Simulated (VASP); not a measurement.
# TlCl (Fm-3m) in VASP: further runs

The runs below take TlCl through single point, relaxation of cell and atoms, with PBE+D3(BJ).

All numbers are computed with VASP 6.6.1; they aren't measurements. Logs are shortened: lines on timing, memory, paths and dates and some standing lists are left out, and cuts for length are marked.

## (1) Starting point

It takes space group Fm-3m (No. 225, cubic). The conventional cell has a = 6.439 Å, b = 6.439 Å, c = 6.439 Å, α = 90.00°, β = 90.00°, γ = 90.00°. Tl (site symmetry m-3m) has 6 Cl at 3.22 Å as nearest neighbours. Cl (site symmetry m-3m) is surrounded by 6 Tl at 3.22 Å.

The cell comes from a database or a generator and needn't be the stable form of this composition.

## (2) Single point, PBE+D3(BJ)

Contents of INCAR:

```
SYSTEM = TlCl
ALGO = Normal ; EDIFF = 1E-6
ENCUT = 520 ; GGA = PE
ISIF = 2 ; ISMEAR = 0
IVDW = 12 ; LASPH = .True.
LCHARG = .False. ; LREAL = .False.
LWAVE = .False. ; NBANDS = 17
NELM = 100 ; PREC = Accurate
SIGMA = 0.1
```

Contents of KPOINTS:

```
k-points
0
Gamma
  6 6 6
  0 0 0
```

Contents of POSCAR:

```
TlCl
1.0
    0.0000000000      3.2195507644      3.2195507644
    3.2195507644      0.0000000000      3.2195507644
    3.2195507644      3.2195507644      0.0000000000
Tl Cl
1 1
Direct
    0.0000000000      0.0000000000      0.0000000000
    0.5000000000      0.5000000000      0.5000000000
```

Potentials or basis: VASP PAW PBE potentials, release 64 (Tl_d, Cl).

The run is started by

```console
$ cat potpaw_PBE.64/Tl_d/POTCAR potpaw_PBE.64/Cl/POTCAR > POTCAR
$ mpirun -np 1 vasp_std > vasp.out
```

OUTCAR:

```text
SYSTEM = TlCl
   EDIFF = 1E-6
   ENCUT = 520
   GGA = PE
   ISIF = 2
   ISMEAR = 0
   IVDW = 12
   LASPH = .True.
   LREAL = .False.
   NELM = 100
   PREC = Accurate
 IVDW          = 12

 ion  position               nearest neighbor table
   1  0.000  0.000  0.000-   2 3.22   2 3.22   2 3.22   2 3.22   2 3.22   2 3.22
   2  0.500  0.500  0.500-   1 3.22   1 3.22   1 3.22   1 3.22   1 3.22   1 3.22

  LATTYP: Found a face centered cubic cell.
 ALAT       =     6.4391015288

  Lattice vectors:

 A1 = (   0.0000000000,   3.2195507644,   3.2195507644)
 A2 = (   3.2195507644,   0.0000000000,   3.2195507644)
 A3 = (   3.2195507644,   3.2195507644,   0.0000000000)

Analysis of symmetry for initial positions (statically):
=====================================================================
 Subroutine PRICEL returns:
 Original cell was already a primitive cell.

 Routine SETGRP: Setting up the symmetry group for a
 face centered cubic supercell.

 Subroutine GETGRP returns: Found 48 space group operations
 (whereof 48 operations were pure point group operations)
 out of a pool of 48 trial point group operations.

The static configuration has the point symmetry O_h .

Analysis of symmetry for dynamics (positions and initial velocities):
=====================================================================
 Subroutine PRICEL returns:
 Original cell was already a primitive cell.

 Routine SETGRP: Setting up the symmetry group for a
 face centered cubic supercell.

 Subroutine GETGRP returns: Found 48 space group operations
 (whereof 48 operations were pure point group operations)
 out of a pool of 48 trial point group operations.

The dynamic configuration has the point symmetry O_h .

 Subroutine INISYM returns: Found 48 space group operations
 (whereof 48 operations are pure point group operations),
 and found     1 'primitive' translations

----------------------------------------------------------------------------------------

                                     Primitive cell

  volume of cell :      66.7446

  direct lattice vectors                    reciprocal lattice vectors
     0.000000000  3.219550764  3.219550764    -0.155301170  0.155301170  0.155301170
     3.219550764  0.000000000  3.219550764     0.155301170 -0.155301170  0.155301170
     3.219550764  3.219550764  0.000000000     0.155301170  0.155301170 -0.155301170

  length of vectors
     4.553132356  4.553132356  4.553132356     0.268989517  0.268989517  0.268989517

  position of ions in fractional coordinates (direct lattice)
     0.000000000  0.000000000  0.000000000
     0.500000000  0.500000000  0.500000000

  ion indices of the primitive-cell ions
   primitive index   ion index
                 1           1
                 2           2

----------------------------------------------------------------------------------------

 KPOINTS: k-points

Automatic generation of k-mesh.
 Grid dimensions read from file:
 generate k-points for:    6    6    6

 Generating k-lattice:

  Cartesian coordinates                     Fractional coordinates (reciprocal lattice)
    -0.025883528  0.025883528  0.025883528     0.166666667  0.000000000  0.000000000
     0.025883528 -0.025883528  0.025883528     0.000000000  0.166666667  0.000000000
     0.025883528  0.025883528 -0.025883528     0.000000000  0.000000000  0.166666667

  Length of vectors
     0.044831586  0.044831586  0.044831586

  Shift w.r.t. Gamma in fractional coordinates (k-lattice)
     0.000000000  0.000000000  0.000000000

 Subroutine IBZKPT returns following result:
 ===========================================

 Found     16 irreducible k-points:

 Following reciprocal coordinates:
            Coordinates               Weight
  0.000000  0.000000  0.000000      1.000000
  0.166667  0.000000  0.000000      8.000000
  0.333333  0.000000  0.000000      8.000000
  0.500000  0.000000  0.000000      4.000000
  0.166667  0.166667  0.000000      6.000000
  0.333333  0.166667  0.000000     24.000000
[... 8 lines left out ...]
 -0.333333  0.333333  0.166667     24.000000
 -0.333333  0.500000  0.166667     12.000000
   k-points           NKPTS =     16   k-points in BZ     NKDIM =     16   number of bands    NBANDS=     17
   number of dos      NEDOS =    301   number of ions     NIONS =      2
   total plane-waves  NPLWV =  46656
   dimension x,y,z NGX =    36 NGY =   36 NGZ =   36
   dimension x,y,z NGXF=    72 NGYF=   72 NGZF=   72
   ions per type =               1   1
   NGX,Y,Z   is equivalent  to a cutoff of  13.14, 13.14, 13.14 a.u.
   NGXF,Y,Z  is equivalent  to a cutoff of  26.29, 26.29, 26.29 a.u.
 SYSTEM =  TlCl
   PREC   = accura    normal or accurate (medium, high low for compatibility)
   ISTART =      0    job   : 0-new  1-cont  2-samecut
   ICHARG =      2    charge: 1-file 2-atom 10-const
   ISPIN  =      1    spin polarized calculation?
   LNONCOLLINEAR =      F non collinear calculations
   LSORBIT =      F    spin-orbit coupling
   LASPH  =      T    aspherical Exc in radial PAW
   ENCUT  =  520.0 eV  38.22 Ry    6.18 a.u.   8.47  8.47  8.47*2*pi/ulx,y,z
   NELM   =    100;   NELMIN=  2; NELMDL= -5     # of ELM steps
   EDIFF  = 0.1E-05   stopping-criterion for ELM
   LREAL  =      F    real-space projection
   EDIFFG = 0.1E-04   stopping-criterion for IOM
   NSW    =      0    number of steps for IOM
   IBRION =     -1    ionic relax: 0-MD 1-quasi-New 2-CG
   NFREE  =      0    steps in history (QN), initial steepest desc. (CG)
   ISIF   =      2    stress and relaxation
   ISYM   =      2    0-nonsym 1-usesym 2-fastsym
   POTIM  = 0.5000    time-step for ionic-motion
   TEBEG  =    0.0;   TEEND  =   0.0 temperature during run
   PSTRESS=    0.0 pullay stress
   NELECT =      20.0000    total number of electrons
   NUPDOWN=      -1.0000    fix difference up-down
   EMIN   =  10.00;   EMAX   =-10.00  energy-range for DOS
   EFERMI =   0.00;   METHOD = LEGACY
   ISMEAR =     0;   SIGMA  =   0.10  broadening in eV -4-tet -1-fermi 0-gaus
   EFERMI_NEDOS =   21; number of points for ismear=-14 and -15
   IALGO  =     38    algorithm
   IMIX   =      4    mixing-type and parameters
     AMIX     =   0.40;   BMIX     =  1.00
     AMIX_MAG =   1.60;   BMIX_MAG =  1.00
  volume/ion in A,a.u.               =      33.37       225.21
  Fermi-wavevector in a.u.,A,eV,Ry     =   1.095501  2.070197 16.328665  1.200123
  Thomas-Fermi vector in A             =   2.231826
   LORBIT       =      0    0 simple, 1 ext, 2 COOP (PROOUT), +10 PAW based schemes
   GGA     = PE    functional components
   LHFCALC =     F    Hartree Fock is set to
   AEXX    =    0.0000 exact exchange contribution
   IVDW    =    12    specifies the selected vdW correction
   LEPSILON=     F    determine dielectric tensor
   LRPA    =     F    only Hartree local field effects (RPA)
 non-spin polarized calculation
 Gauss-broadening in eV      SIGMA  =   0.10
  energy-cutoff  :      520.00
  volume of cell :       66.74
 maximum number of plane-waves:      1820
 NGX is ok and might be reduce to    36
   NGX = 17   NGY = 17   NGZ = 17

 number of electron      20.0000001 magnetization

 Free energy of the ion-electron system (eV)
  ---------------------------------------------------
  ext. energy  EPLUGINS =         0.00000000
  ---------------------------------------------------
  free energy    TOTEN  =        -6.10259717 eV

  energy without entropy =       -6.10259717  energy(sigma->0) =       -6.10259717

 E-fermi :   2.0444     XC(G=0):  -8.1716

 val. band max:        1.5972748791   @ k =   0.5000   0.0000   0.0000
 cond. band min:       4.0236105318   @ k =   0.5000   0.0000   0.0000
 fundamental gap:      2.4263356527
 Fermi energy:         2.0444218702

 k-point     1 :       0.0000    0.0000    0.0000
  band No.  band energies     occupation
      1     -12.2284      2.00000
      2      -8.1706      2.00000
      3      -8.1706      2.00000
      4      -8.1706      2.00000
      5      -8.1482      2.00000
      6      -8.1482      2.00000
[... 9 lines left out ...]
     16      10.5696      0.00000
     17      11.4008      0.00000

 k-point     2 :       0.1667    0.0000    0.0000
  band No.  band energies     occupation
      1     -12.1883      2.00000
      2      -8.1705      2.00000
      3      -8.1679      2.00000
      4      -8.1679      2.00000
      5      -8.1510      2.00000
      6      -8.1510      2.00000
[... 9 lines left out ...]
     16      11.0703      0.00000
     17      13.0096      0.00000

 k-point     3 :       0.3333    0.0000    0.0000
  band No.  band energies     occupation
      1     -12.1056      2.00000
      2      -8.1838      2.00000
      3      -8.1838      2.00000
      4      -8.1718      2.00000
      5      -8.1349      2.00000
      6      -8.1349      2.00000
[... 9 lines left out ...]
     16      12.2105      0.00000
     17      14.1805      0.00000

 k-point     4 :       0.5000    0.0000    0.0000
  band No.  band energies     occupation
      1     -12.0631      2.00000
      2      -8.1936      2.00000
      3      -8.1936      2.00000
      4      -8.1733      2.00000
      5      -8.1250      2.00000
      6      -8.1250      2.00000
[... 9 lines left out ...]
     16      13.4521      0.00000
     17      13.4521      0.00000

 k-point     5 :       0.1667    0.1667    0.0000
  band No.  band energies     occupation
      1     -12.1796      2.00000
      2      -8.1767      2.00000
      3      -8.1612      2.00000
      4      -8.1576      2.00000
      5      -8.1576      2.00000
      6      -8.1424      2.00000
[... 9 lines left out ...]
     16      12.0238      0.00000
     17      12.2229      0.00000

 k-point     6 :       0.3333    0.1667    0.0000
  band No.  band energies     occupation
      1     -12.1210      2.00000
      2      -8.1774      2.00000
      3      -8.1622      2.00000
      4      -8.1601      2.00000
      5      -8.1394      2.00000
      6      -8.1300      2.00000
[... 9 lines left out ...]
     16      12.9645      0.00000
     17      14.0127      0.00000

 k-point     7 :       0.5000    0.1667    0.0000
  band No.  band energies     occupation
      1     -12.0701      2.00000
      2      -8.1762      2.00000
      3      -8.1744      2.00000
      4      -8.1605      2.00000
      5      -8.1230      2.00000
      6      -8.1214      2.00000
[... 9 lines left out ...]
     16      13.6559      0.00000
     17      13.6614      0.00000

 k-point     8 :      -0.3333    0.1667    0.0000
  band No.  band energies     occupation
      1     -12.0790      2.00000
      2      -8.1822      2.00000
      3      -8.1723      2.00000
      4      -8.1631      2.00000
      5      -8.1359      2.00000
      6      -8.1159      2.00000
[... 9 lines left out ...]
     16      12.7693      0.00000
     17      13.7475      0.00000

 k-point     9 :      -0.1667    0.1667    0.0000
  band No.  band energies     occupation
      1     -12.1386      2.00000
      2      -8.1725      2.00000
      3      -8.1692      2.00000
      4      -8.1690      2.00000
      5      -8.1555      2.00000
      6      -8.1296      2.00000
[... 9 lines left out ...]
     16      12.0851      0.00000
     17      13.0497      0.00000

 k-point    10 :       0.3333    0.3333    0.0000
  band No.  band energies     occupation
      1     -12.1098      2.00000
      2      -8.1890      2.00000
      3      -8.1307      2.00000
      4      -8.1296      2.00000
      5      -8.1296      2.00000
      6      -8.1076      2.00000
[... 9 lines left out ...]
     16      13.6630      0.00000
     17      14.4313      0.00000

 k-point    11 :       0.5000    0.3333    0.0000
  band No.  band energies     occupation
      1     -12.0837      2.00000
      2      -8.1850      2.00000
      3      -8.1410      2.00000
      4      -8.1268      2.00000
      5      -8.1186      2.00000
      6      -8.0714      2.00000
[... 9 lines left out ...]
     16      14.2806      0.00000
     17      14.3424      0.00000

 k-point    12 :      -0.3333    0.3333    0.0000
  band No.  band energies     occupation
      1     -12.0682      2.00000
      2      -8.1713      2.00000
      3      -8.1613      2.00000
      4      -8.1418      2.00000
      5      -8.1274      2.00000
      6      -8.0839      2.00000
[... 9 lines left out ...]
     16      13.2491      0.00000
     17      14.4978      0.00000

 k-point    13 :       0.5000    0.5000    0.0000
  band No.  band energies     occupation
      1     -12.0904      2.00000
      2      -8.1951      2.00000
      3      -8.1248      2.00000
      4      -8.1145      2.00000
      5      -8.1145      2.00000
      6      -8.0360      2.00000
[... 9 lines left out ...]
     16      14.3313      0.00000
     17      15.1112      0.00000

 k-point    14 :       0.5000    0.3333    0.1667
  band No.  band energies     occupation
      1     -12.0858      2.00000
      2      -8.1730      2.00000
      3      -8.1621      2.00000
      4      -8.1465      2.00000
      5      -8.1301      2.00000
      6      -8.1024      2.00000
[... 9 lines left out ...]
     16      13.5879      0.00000
     17      13.7932      0.00000

 k-point    15 :      -0.3333    0.3333    0.1667
  band No.  band energies     occupation
      1     -12.0682      2.00000
      2      -8.1690      2.00000
      3      -8.1570      2.00000
      4      -8.1537      2.00000
      5      -8.1211      2.00000
      6      -8.0847      2.00000
[... 9 lines left out ...]
     16      14.2673      0.00000
     17      14.3571      0.00000

 k-point    16 :      -0.3333    0.5000    0.1667
  band No.  band energies     occupation
      1     -12.0751      2.00000
      2      -8.1766      2.00000
      3      -8.1472      2.00000
      4      -8.1363      2.00000
      5      -8.1145      2.00000
      6      -8.0538      2.00000
[... 9 lines left out ...]
     16      13.8487      0.00000
     17      15.1104      0.00000

------------------------ aborting loop because EDIFF is reached ----------------------------------------

 Edisp (eV)   -0.47756

 E8    (eV) :    -0.2203

  FORCE on cell =-STRESS in cart. coord.  units (eV):
  Direction    XX          YY          ZZ          XY          YZ          ZX
  --------------------------------------------------------------------------------------
  -------------------------------------------------------------------------------------
  Total       0.13593     0.13593     0.13593     0.00000     0.00000     0.00000
  in kB       3.26300     3.26300     3.26300     0.00000     0.00000     0.00000
  external pressure =        3.26 kB  Pullay stress =        0.00 kB

 VOLUME and BASIS-vectors are now :
 -----------------------------------------------------------------------------
  energy-cutoff  :      520.00
  volume of cell :       66.74
      direct lattice vectors                 reciprocal lattice vectors
     0.000000000  3.219550764  3.219550764    -0.155301170  0.155301170  0.155301170
     3.219550764  0.000000000  3.219550764     0.155301170 -0.155301170  0.155301170
     3.219550764  3.219550764  0.000000000     0.155301170  0.155301170 -0.155301170

 POSITION                                       TOTAL-FORCE (eV/Angst)
 -----------------------------------------------------------------------------------
      0.00000      0.00000      0.00000        -0.000000     -0.000000     -0.000000
      3.21955      3.21955      3.21955         0.000000      0.000000      0.000000
 -----------------------------------------------------------------------------------
    total drift:                                0.000000      0.000000      0.000000

  FREE ENERGIE OF THE ION-ELECTRON SYSTEM (eV)
  ---------------------------------------------------
  free  energy   TOTEN  =        -6.5801538272 eV

  energy  without entropy=       -6.5801538272  energy(sigma->0) =       -6.58015383
```

Run time: 20 s. Hardware: 1 thread of Intel Xeon Platinum 8488C (Sapphire Rapids), shared host; peak memory 0.2 GiB.

What came out:

| Quantity | Value |
| --- | --- |
| Free energy | -6.5802 eV |
| Pressure | 0.3 GPa |
| Band gap on the k mesh | 2.43 eV, direct |
| Dispersion energy per atom | -0.239 eV |

Caveat: spin-orbit coupling is left out, which as a rule narrows the gap of such compounds by several tenths of an eV.

## (3) Relaxation of cell and atoms, PBE+D3(BJ), target pressure 32 GPa, at which the enthalpy is minimised

This run uses another cell than the first one, of 33.73 Å³/atom, 1.011 times its volume.

Contents of INCAR:

```
PREC     = Accurate       # precision mode
ENCUT    = 600            # plane-wave cutoff, eV
EDIFF    = 1E-6           # SCF threshold, eV
ISMEAR   = 0              # smearing method
SIGMA    = 0.01           # smearing width, eV
LREAL    = False          # projectors in reciprocal space
LASPH    = True           # aspherical terms in the spheres
NELM     = 80             # most SCF steps
ALGO     = Normal         # electronic algorithm
ISIF     = 3              # what is computed and relaxed
LWAVE    = False          # write WAVECAR
LCHARG   = False          # write CHGCAR
GGA      = PE             # functional
IVDW     = 12             # dispersion correction
IBRION   = 2              # ionic algorithm
NSW      = 80             # ionic steps
EDIFFG   = -0.001         # ionic threshold
PSTRESS  = 320.0
```

Contents of KPOINTS:

```
regular mesh
0
Gamma
  8 8 8
```

Contents of POSCAR:

```
TlCl
1.0
    0.0000000000      3.2309287942      3.2309287942
    3.2309287942      0.0000000000      3.2309287942
    3.2309287942      3.2309287942      0.0000000000
Tl Cl
1 1
Direct
    0.0000000000      0.0000000000      0.0000000000
    0.5000000000      0.5000000000      0.5000000000
```

Potentials or basis: VASP PAW PBE potentials, release 64 (Tl_d, Cl).

The run is started by

```console
$ cat potpaw_PBE.64/Tl_d/POTCAR potpaw_PBE.64/Cl/POTCAR > POTCAR
$ mpirun -np 1 vasp_std > vasp.out
```

It took 10 min on 1 thread of Intel Xeon Platinum 8175M at 2.50GHz (Skylake/Cascade Lake), shared host; peak memory 0.29 GiB.

Results (log left out):

```yaml
Free_energy: -4.9050 eV
Relaxed_volume: 20.45 Å³/atom
Relaxed_cell: a = 3.867 Å, b = 3.867 Å, c = 3.867 Å, α = 60.00°, β = 60.00°, γ = 60.00°
Space_group_after_relaxing_to_0.05_Å: Fm-3m (No. 225)
Energy_change_on_relaxing_the_enthalpy_is_what_falls: +838.1 meV/atom
Ionic_steps: 51
Pressure_after_relaxing: 32.0 GPa
Band_gap_on_the_k_mesh: 0.36 eV, direct
Dispersion_energy_per_atom: -0.345 eV
```

Step by step:
```csv
step,energy change (eV),largest force (eV/Å),pressure (GPa),volume (Å³)
1,0.0000,0.0000,-0.03,67.45
3,1.0471,0.0000,21.47,44.72
5,1.7138,0.0000,32.66,40.71
7,1.6263,0.0000,31.14,41.15
9,1.6323,0.0000,31.24,41.12
11,1.6328,0.0000,31.23,41.12
13,1.6350,0.0000,31.29,41.11
15,1.6436,0.0000,31.43,41.06
17,1.6786,0.0000,32.05,40.89
19,1.6750,0.0000,31.99,40.91
21,1.6750,0.0000,31.99,40.91
23,1.6750,0.0000,31.99,40.91
25,1.6750,0.0000,31.99,40.91
27,1.6751,0.0000,31.99,40.91
29,1.6751,0.0000,31.99,40.91
31,1.6752,0.0000,31.98,40.90
33,1.6755,0.0000,31.98,40.90
35,1.6767,0.0000,32.01,40.90
37,1.6762,0.0000,32.03,40.90
39,1.6760,0.0000,32.01,40.90
41,1.6755,0.0000,32.02,40.90
43,1.6735,0.0000,31.96,40.91
45,1.6745,0.0000,31.95,40.91
47,1.6748,0.0000,31.98,40.91
49,1.6749,0.0000,31.97,40.91
51,1.6762,0.0000,32.00,40.90
```

Final structure:
```xyz
2
Lattice="0.0000 2.7346 2.7346 2.7346 0.0000 2.7346 2.7346 2.7346 0.0000" Properties=species:S:1:pos:R:3 pbc="T T T"
Tl    0.0000    0.0000    0.0000
Cl    2.7346    2.7346    2.7346
```

Levels at points of the mesh, in eV from the valence-band top:
```csv
k point,band 8,band 9,band 10,band 11,band 12,band 13
"(0.00, 0.00, 0.00)",-5.19,-5.19,-5.19,7.28,7.28,7.28
"(0.50, 0.00, 0.00)",-4.30,-4.30,0.00,0.36,2.98,2.98
"(0.50, 0.50, 0.00)",-6.19,-6.19,-5.33,4.10,5.06,6.99
```

Caveat: the cell is relaxed towards a set pressure, so the enthalpy falls and the energy may rise; the volume moved by over 15 % at a fixed basis, so the end points are rough; spin-orbit coupling is left out, which as a rule narrows the gap of such compounds by several tenths of an eV. PBE gaps usually lie below the measured ones, often by a third to a half.

(Part 1 of 2 ends here.)
